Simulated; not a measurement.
ScAuSi: pressure against volume

ScAuSi, P-6m2, a = 4.222 Å, c = 6.870 Å. The structure is a COD entry; whether it is the stable form wasn't checked. The program: r2SCAN, PAW, 500 eV, Γ-centred 12×12×6 mesh on 6 atoms, Gaussian smearing 0.10 eV; no spin polarisation. Shape and atoms are relaxed at each volume; pressure is positive in compression.

| V (Å³/atom) | P (GPa) |
| --- | --- |
| 16.612 | 8.56 |
| 17.143 | 3.93 |
| 17.673 | 0.00 |
| 18.203 | ? |
| 18.733 | -6.13 |

Task: Take V0 = 17.673 Å³/atom, fit the third-order Birch–Murnaghan form to the other rows, and predict the missing pressure.

Result: With the Eulerian strain f = ½[(V0/V)^(2/3) − 1] and y = P/[3f(1 + 2f)^(5/2)], the form is the line y = B0 + 1.5 B0 (B0′ − 4) f. Rows (f, y): 0.02107, 122.1; 0.01025, 121.5; -0.01904, 118.3. Means f = 0.004093, y = 120.63; Σ(Δf)² = 0.0008613, ΣΔfΔy = 0.08421; the slope is their ratio. y = 120.2 + 97.78 f GPa, so B0 = 120.2 GPa and B0′ = 4 + 2 × (97.78)/(3 × 120.2) = 4.54. At V = 18.203, f = -0.00975, y = 119.25 and P = -3.32 GPa. The run gave -3.32 GPa, the same to the digits shown.

Spin–orbit coupling is left out, which can shift energies with elements as heavy as these.

Cost: 5 runs of about 16 core-minutes in all, on Intel Xeon Platinum 8488C (Sapphire Rapids) (shared hosts).